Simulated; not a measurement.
**ZrPt: levels along high-symmetry lines**

```
Zr Pt
1.0
     3.31000    0.00000    0.00000
     0.00000    3.31000    0.00000
     0.00000    0.00000    3.31000
Zr Pt
1 1
Direct
  0.50000 0.50000 0.50000
  0.00000 0.00000 0.00000
```

Atoms are numbered in the order listed.

Conventional cell: a = 3.310 Å, b = 3.310 Å, c = 3.310 Å, α = 90.00°, β = 90.00°, γ = 90.00°. Zr (atom 1) has 8 Pt at 2.87 Å as nearest neighbours. Around Pt (atom 2) lie 8 Zr at 2.87 Å.

The geometry is COD entry 1523369, unchecked; take it as a test cell.

The calculation used an electronic-structure code, DFT, PBE, all-electron LAPW, Dirac equation with spin-orbit coupling.

Sampling and basis: a Γ-centred 12×12×12 k mesh, Fermi–Dirac smearing of 0.08 eV, basis error target 1 meV/atom, no spin polarisation.

Points in fractions of the reciprocal vectors of this cell: Γ (0, 0, 0), X (0, 0.5, 0), M (0.5, 0.5, 0), R (0.5, 0.5, 0.5). The path joins them by straight lines in the order Γ–X–M–Γ–R–X–R–M; legs that retrace an earlier one aren't tabulated. Energies are in eV from the Fermi level.

**Question.** Metal or insulator at this level of theory?

**Answer.** No gap opens: metallic or semimetallic.

**Question.** Tabulate bands 69 to 75, counted from the lowest band of the run, along the path.

**Answer.** 
```json
{"k (1/Å)": "0.00", "point": "Γ", "band 69": "0.89", "band 70": "0.89", "band 71": "0.89", "band 72": "0.89", "band 73": "3.92", "band 74": "3.92", "band 75": "3.92"}
{"k (1/Å)": "0.19", "point": "", "band 69": "0.70", "band 70": "0.70", "band 71": "0.95", "band 72": "0.95", "band 73": "3.16", "band 74": "3.16", "band 75": "3.45"}
{"k (1/Å)": "0.38", "point": "", "band 69": "0.20", "band 70": "0.20", "band 71": "0.97", "band 72": "0.97", "band 73": "2.07", "band 74": "2.07", "band 75": "2.41"}
{"k (1/Å)": "0.57", "point": "", "band 69": "-0.45", "band 70": "-0.45", "band 71": "0.46", "band 72": "0.46", "band 73": "1.21", "band 74": "1.21", "band 75": "1.48"}
{"k (1/Å)": "0.76", "point": "", "band 69": "-1.04", "band 70": "-1.04", "band 71": "-0.52", "band 72": "-0.52", "band 73": "0.59", "band 74": "0.59", "band 75": "0.87"}
{"k (1/Å)": "0.95", "point": "X", "band 69": "-1.30", "band 70": "-1.30", "band 71": "-1.08", "band 72": "-1.08", "band 73": "0.36", "band 74": "0.36", "band 75": "0.65"}
{"k (1/Å)": "1.14", "point": "", "band 69": "-1.23", "band 70": "-1.23", "band 71": "-0.93", "band 72": "-0.93", "band 73": "0.68", "band 74": "0.68", "band 75": "0.96"}
{"k (1/Å)": "1.33", "point": "", "band 69": "-1.37", "band 70": "-1.37", "band 71": "-0.19", "band 72": "-0.19", "band 73": "1.12", "band 74": "1.12", "band 75": "1.78"}
{"k (1/Å)": "1.52", "point": "", "band 69": "-1.13", "band 70": "-1.13", "band 71": "0.68", "band 72": "0.68", "band 73": "1.25", "band 74": "1.25", "band 75": "2.77"}
{"k (1/Å)": "1.71", "point": "", "band 69": "-0.16", "band 70": "-0.16", "band 71": "0.86", "band 72": "0.86", "band 73": "1.41", "band 74": "1.41", "band 75": "3.57"}
{"k (1/Å)": "1.90", "point": "M", "band 69": "0.10", "band 70": "0.10", "band 71": "0.72", "band 72": "0.72", "band 73": "1.57", "band 74": "1.57", "band 75": "3.85"}
{"k (1/Å)": "2.17", "point": "", "band 69": "0.08", "band 70": "0.08", "band 71": "0.72", "band 72": "0.72", "band 73": "1.32", "band 74": "1.32", "band 75": "3.20"}
{"k (1/Å)": "2.44", "point": "", "band 69": "-0.06", "band 70": "-0.06", "band 71": "0.60", "band 72": "0.60", "band 73": "1.02", "band 74": "1.02", "band 75": "1.99"}
{"k (1/Å)": "2.70", "point": "", "band 69": "0.38", "band 70": "0.38", "band 71": "0.76", "band 72": "0.76", "band 73": "1.01", "band 74": "1.01", "band 75": "1.70"}
{"k (1/Å)": "2.97", "point": "", "band 69": "0.67", "band 70": "0.67", "band 71": "0.90", "band 72": "0.90", "band 73": "2.56", "band 74": "2.56", "band 75": "2.93"}
{"k (1/Å)": "3.24", "point": "Γ", "band 69": "0.89", "band 70": "0.89", "band 71": "0.89", "band 72": "0.89", "band 73": "3.92", "band 74": "3.92", "band 75": "3.92"}
{"k (1/Å)": "3.57", "point": "", "band 69": "0.73", "band 70": "0.73", "band 71": "0.80", "band 72": "0.80", "band 73": "1.95", "band 74": "1.95", "band 75": "3.27"}
{"k (1/Å)": "3.90", "point": "", "band 69": "0.76", "band 70": "0.76", "band 71": "0.82", "band 72": "0.82", "band 73": "1.31", "band 74": "1.31", "band 75": "2.05"}
{"k (1/Å)": "4.23", "point": "", "band 69": "0.06", "band 70": "0.06", "band 71": "0.42", "band 72": "0.42", "band 73": "2.28", "band 74": "2.28", "band 75": "2.36"}
{"k (1/Å)": "4.56", "point": "", "band 69": "-1.09", "band 70": "-1.09", "band 71": "-0.80", "band 72": "-0.80", "band 73": "3.71", "band 74": "3.71", "band 75": "3.73"}
{"k (1/Å)": "4.88", "point": "R", "band 69": "-1.71", "band 70": "-1.71", "band 71": "-1.71", "band 72": "-1.71", "band 73": "2.09", "band 74": "2.09", "band 75": "4.55"}
{"k (1/Å)": "5.15", "point": "", "band 69": "-1.54", "band 70": "-1.54", "band 71": "-1.00", "band 72": "-1.00", "band 73": "3.31", "band 74": "3.31", "band 75": "3.75"}
{"k (1/Å)": "5.42", "point": "", "band 69": "-1.47", "band 70": "-1.47", "band 71": "-0.16", "band 72": "-0.16", "band 73": "2.21", "band 74": "2.21", "band 75": "3.64"}
{"k (1/Å)": "5.69", "point": "", "band 69": "-1.37", "band 70": "-1.37", "band 71": "0.35", "band 72": "0.35", "band 73": "0.64", "band 74": "0.64", "band 75": "3.36"}
{"k (1/Å)": "5.96", "point": "", "band 69": "-1.24", "band 70": "-1.24", "band 71": "-0.67", "band 72": "-0.67", "band 73": "0.50", "band 74": "0.50", "band 75": "1.59"}
{"k (1/Å)": "6.23", "point": "X", "band 69": "-1.30", "band 70": "-1.30", "band 71": "-1.08", "band 72": "-1.08", "band 73": "0.36", "band 74": "0.36", "band 75": "0.65"}
{"k (1/Å)": "7.57", "point": "R", "band 69": "-1.71", "band 70": "-1.71", "band 71": "-1.71", "band 72": "-1.71", "band 73": "2.09", "band 74": "2.09", "band 75": "4.55"}
{"k (1/Å)": "7.76", "point": "", "band 69": "-1.72", "band 70": "-1.72", "band 71": "-1.34", "band 72": "-1.34", "band 73": "2.74", "band 74": "2.74", "band 75": "4.01"}
{"k (1/Å)": "7.95", "point": "", "band 69": "-1.45", "band 70": "-1.45", "band 71": "-1.16", "band 72": "-1.16", "band 73": "3.03", "band 74": "3.03", "band 75": "4.26"}
{"k (1/Å)": "8.14", "point": "", "band 69": "-1.00", "band 70": "-1.00", "band 71": "-0.62", "band 72": "-0.62", "band 73": "2.21", "band 74": "2.21", "band 75": "4.45"}
{"k (1/Å)": "8.33", "point": "", "band 69": "-0.31", "band 70": "-0.31", "band 71": "0.26", "band 72": "0.26", "band 73": "1.73", "band 74": "1.73", "band 75": "4.34"}
{"k (1/Å)": "8.52", "point": "M", "band 69": "0.10", "band 70": "0.10", "band 71": "0.72", "band 72": "0.72", "band 73": "1.57", "band 74": "1.57", "band 75": "3.85"}
```

The run behind this (2 atoms in its input) took 4.6 min (wall time) on one thread (processor not recorded). The program was a development build.
